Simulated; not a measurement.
## LaPtGe

Computed with an electronic-structure code (plane waves, PAW, 420 eV cutoff): PBE, scalar-relativistic, no spin polarisation, Γ-centred 10×10×10 mesh, 0.05 eV Gaussian smearing; PAW files: the program's generated set soft_2.

```
CELL_PARAMETERS angstrom
-2.15097 2.15097 7.57661
2.15097 -2.15097 7.57661
2.15097 2.15097 -7.57661
ATOMIC_POSITIONS crystal
Ge 0.66936 0.16936 0.50000
Ge 0.91936 0.91936 0.00000
La 0.24942 0.74942 0.50000
La 0.49942 0.49942 0.00000
Pt 0.83521 0.33521 0.50000
Pt 0.08521 0.08521 0.00000
```

The chain of runs began from a structure of the Materials Project database, expanded in volume; all values here are this work's own. Such entries can be computed or ordered models and not known phases.

Path: Γ–X–P–N–Γ–M–S | S0–Γ | X–R | G–M, with Γ = (0.000, 0.000, 0.000), X = (0.000, 0.000, 0.500), P = (0.250, 0.250, 0.250), N = (0.000, 0.500, 0.000), M = (0.500, 0.500, -0.500), S = (0.270, 0.730, -0.270), S0 = (-0.270, 0.270, 0.270), R = (-0.040, 0.040, 0.500), G = (0.500, 0.500, -0.040) in reciprocal vectors of the calculation's cell.

Bands as a text map, energy in eV from the Fermi level (dashes), each leg drawn with the same width:
```
  2.86 |* ***              **      ****       *** ***     **                 
  2.57 |  ***              *******     ******** **   **                   ***
  2.29 |*********************************************************************
  2.00 |*********************************************************************
  1.71 | ****             *********           ************               *   
  1.43 |  **                *****              ********                      
  1.14 |  ***              *    **           **  ***   **                *   
  0.86 |**  **            * ****  ***************   * *  ***            * ***
  0.57 |     **         *****  *   * *****    ***    *    *            *     
  0.29 |****   *********** *    **************   **** *****************  ****
  0.00 |-****-*--------*--*----*---*-**-------********---*--------------*----
 -0.29 |*** *            *    *  ************          *****           *   **
 -0.57 | *   ************ **** *** *   *    ***       * *   ***********   *  
 -0.86 |  **  *        **********       *    * ******* * *             * *   
 -1.14 |  * ***        ******     *      *    *       *              ** *    
 -1.43 |   *  ***********        *        *    *******  *   *********        
 -1.71 |    **                             *******     *                  ***
 -2.00 |                        *         *   *   **                     *   
 -2.29 |     *          ********         *     *    ***                **    
 -2.57 |   **********************      **       ********    ***********      
 -2.86 |*** **          ****  *********           **********          **     
 -3.14 |********************************************* ***********************
 -3.43 |*** *************************       **************************  ***  
 -3.71 |*******      **************************  ***********          **   **
 -4.00 |***  ********  **********   **         *********  ***************    
 -4.29 | ** ***         ************  ********************               ****
 -4.57 | ****  *********        ***           ** *     ***  **********       
 -4.86 |* *** *        **          ***********         *  **          *******
        Γ      X      P      N      Γ      M      SS       ΓX      RG       M
```

(1) By these bands, is it a metal or an insulator, and if it has a gap, where are the band edges on this path?

Answer:

(1) A metal: bands cross the Fermi level.

Spin–orbit coupling, which matters for such heavy elements, is left out.

Time and hardware: the PBE single point behind this (6 atoms in its input) took 68 s of wall time on 4 threads of Intel Xeon 6975P-C (Granite Rapids), with a peak memory of 1.9 GiB. Launch command: `dft run input.yaml --threads 4 --pin off --max-ram 7168MiB --backend cpu --events-out ev --progress --plain --runs-dir out`. The host was shared, and the program was a development build.
